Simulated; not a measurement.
# How settings move the results for LiPb

```yaml
crystal:
  lattice:
    - [3.52200, 0.00000, 0.00000]
    - [0.00000, 3.52200, 0.00000]
    - [0.00000, 0.00000, 3.52200]
  atoms:
    - { symbol: Li, position: [0.50000, 0.50000, 0.50000] }
    - { symbol: Pb, position: [0.00000, 0.00000, 0.00000] }
```

Atoms are numbered in the order listed.

The cell is COD entry 1522614, as deposited and not checked against the literature; nothing was relaxed. It is an old determination, and later ones may differ.

No spin–orbit coupling, which matters for the heavy atoms here.

Computed with DFT, PBE, all-electron LAPW, scalar-relativistic.

Settings: a Γ-centred 10×10×10 k mesh, Fermi–Dirac smearing of 0.03 eV, basis error target 0.5 meV/atom, no spin polarisation. One setting is then changed at a time.

```csv
basis error target (meV/atom),free energy less the base's (meV/atom),P (GPa),cutoff chosen (eV)
0.5 (base),0.0,1.36,164
3,0.3,1.37,132
10,?,1.37,112
30,?,1.40,95
0.1,0.0,1.36,195
```

Task: Give the missing entry: row "30", column "free energy less the base's (meV/atom)".

Result: 2.5.

Task: What belongs in the row "10", column "free energy less the base's (meV/atom)"?

Result: 0.8.

Run times: 5 timed runs behind this (inputs of 2 atoms) took 3.3 to 16 s of wall time each (median 5.8 s), on one thread of Arm Neoverse V2 (where recorded). Launch command: `dft run input.yaml --threads 1 --pin off --max-ram 2048MiB --backend cpu --events-out ev --progress --plain --runs-dir out`. Some hosts were shared, so the times are rough. The program was a development build.
